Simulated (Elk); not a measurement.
## CuAu: equation of state with LDA

The system is CuAu.

```
CELL_PARAMETERS angstrom
1.44306 0.83315 4.25617
-1.44306 0.83315 4.25617
0.00000 -1.66630 4.25617
ATOMIC_POSITIONS crystal
Au 0.00000 0.00000 0.00000
Cu 0.50000 0.50000 0.50000
```

The cell comes from a database or a generator and needn't be the stable form of this composition.

* Program: Elk 11.2.3 (patched build)
* Task: equation of state
* Functional: LDA
* Potentials or basis: APW+lo converged
* rgkmax: 10
* k mesh: 11 × 11 × 11
* Occupations: fermi-dirac, width 0.05 eV
* Spin: no spin polarisation

```json
{"Equilibrium volume": "13.99 Å³/atom (rough: see the caveat)", "Bulk modulus at fixed shape and positions": "166 GPa (rough)"}
```

Energy against volume, from the lowest point:
| volume (Å³/atom) | energy (meV/atom) |
| --- | --- |
| 14.430 | 0.00 |
| 14.737 | 12.62 |
| 15.044 | 29.30 |
| 15.351 | 51.66 |
| 15.658 | 78.34 |
| 15.965 | 108.75 |
| 16.272 | 142.21 |

All runs of the series together: 52 min on 2 threads of Arm Neoverse N1, with other jobs on the host.

Caveat: the minimum lies near or beyond the end of the volumes run; the cell was scaled at fixed shape and fractional positions, which overstates the stiffness of a crystal with free parameters, most of all of layers and chains. The run has no spin-orbit coupling, so splittings on Au are missing.
